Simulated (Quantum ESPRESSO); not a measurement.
Crystal: LiHg.

```
Hg Li
1.0
     3.28700    0.00000    0.00000
     0.00000    3.28700    0.00000
     0.00000    0.00000    3.28700
Hg Li
1 1
Direct
  0.50000 0.50000 0.50000
  0.00000 0.00000 0.00000
```

| Item | Value |
| --- | --- |
| Program | Quantum ESPRESSO 7.5 |
| Task | phonons |
| Functional | LDA |
| Potentials or basis | JTH 2.0 LDA |
| Cutoff | 490 eV |
| Density cutoff | 2939 eV |
| k mesh | 8 × 8 × 8 |
| Occupations | cold, width 0.272 eV |
| Spin | no spin polarisation |
| Form of the LDA correlation | PW92 |
| Mixing beta | 0.5 |
| Most SCF iterations | 120 |
| SCF threshold | 4e-10 Ry |

At Γ the optical frequencies are 250 250 250 cm⁻¹, at a pressure of -3.1 GPa.

Q: How do the modes respond when the cell is scaled evenly, at fixed shape?

A: The highest mode has a Grüneisen parameter of 2.07 and moves by +18.1 cm⁻¹ per GPa. None of the listed modes softens on compression. The pressures give a bulk modulus of about 28 GPa.

Frequencies at 99 % and 101 % of the volume (pressures -2.8 and -3.3 GPa), ions relaxed:
```
mode  99 % (cm⁻¹)  101 % (cm⁻¹)  Grüneisen parameter
   4        254.8         244.5                 2.07
   5        254.8         244.5                 2.07
   6        254.8         244.5                 2.07
```

Modes are matched by their order; those that don't vary smoothly over the three volumes are left out.

Caveat: the mesh is thin for the phonons of a metal; the cell is more than 3 GPa from zero pressure, which shifts response properties; the cutoff is low for these files, which shifts pressure and relaxed volume.

The LDA phonon run behind this needed 2.6 min on one thread of AMD EPYC 7R43 (Zen 3). The host was shared with other jobs, which can slow a run.
